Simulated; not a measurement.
Crystal: CrBrO.

```
Br Cr O
1.0
     3.23200    0.00000    0.00000
     0.00000    3.86300    0.00000
     0.00000    0.00000    8.36000
Br Cr O
2 2 2
Cartesian
  1.6160 0.0000 5.6848
  0.0000 1.9315 2.6752
  0.0000 0.0000 7.5073
  1.6160 1.9315 0.8527
  1.6160 0.0000 0.2926
  0.0000 1.9315 8.0674
```

Base run:

| Item | Value |
| --- | --- |
| Program | unnamed code |
| Functional | LDA |
| Potentials or basis | built-in PAW |
| Cutoff | 420 eV |
| Density cutoff | 1680 eV |
| k mesh | 8 × 7 × 4 |
| Occupations | fermi-dirac, width 0.05 eV |
| Spin | collinear spin, ferromagnetic start |
| Starting moments | [0.0, 0.0, 3.0, 3.0, 0.0, 0.0] μB |

Its results: band gap on the k mesh none (metal or under the smearing width); pressure -2.8 GPa; net moment 6.00 μB per cell; site moments Br +0.01; Cr +2.38; O +0.01 μB; largest force 0.893 eV/Å.

Problem. The run is repeated on the same cell with these changes: functional from LDA to r2SCAN; cutoff from 420 eV to 500 eV; density cutoff from 1680 eV to 2000 eV. What comes out?

Solution. Band gap on the k mesh 1.15 eV, indirect (least direct gap 1.28 eV); pressure 3.9 GPa; net moment 6.00 μB per cell; site moments Br +0.00; Cr +2.44; O +0.02 μB; largest force 1.330 eV/Å.

r2SCAN gives the wider gap, since meta-GGAs in the generalised Kohn-Sham scheme recover part of the derivative discontinuity.

Caveats: only a ferromagnetic start was run, and an antiferromagnetic order may lie lower in energy; the PAW data sets come from PBE, with cores solved anew for the run's functional, which leaves a small shift of forces and pressure; semilocal functionals often make such compounds metallic where correlation or magnetic order opens a gap, which also shifts bond lengths (some runs); the magnetic or orbital state may not be the lowest (some runs); forces of over 1 eV/Å show positions far from the minimum, so gaps and moduli don't describe the material at rest (some runs).

A k mesh can miss the band edges.

Not every run made on this cell is shown here.

Wall time of the runs with 6 atoms in the input: LDA band structure, 2.1 min; r2SCAN band structure, 3.9 min. They ran on 2 threads of Intel Xeon at 2.5 GHz (Skylake/Cascade Lake). Launch command: `dft run input.yaml --threads 2 --pin off --max-ram 5632MiB --backend cpu --events-out ev --progress --plain --runs-dir out`. This isn't a like-for-like benchmark. The hosts were shared, so the times are rough. The program was a development build.
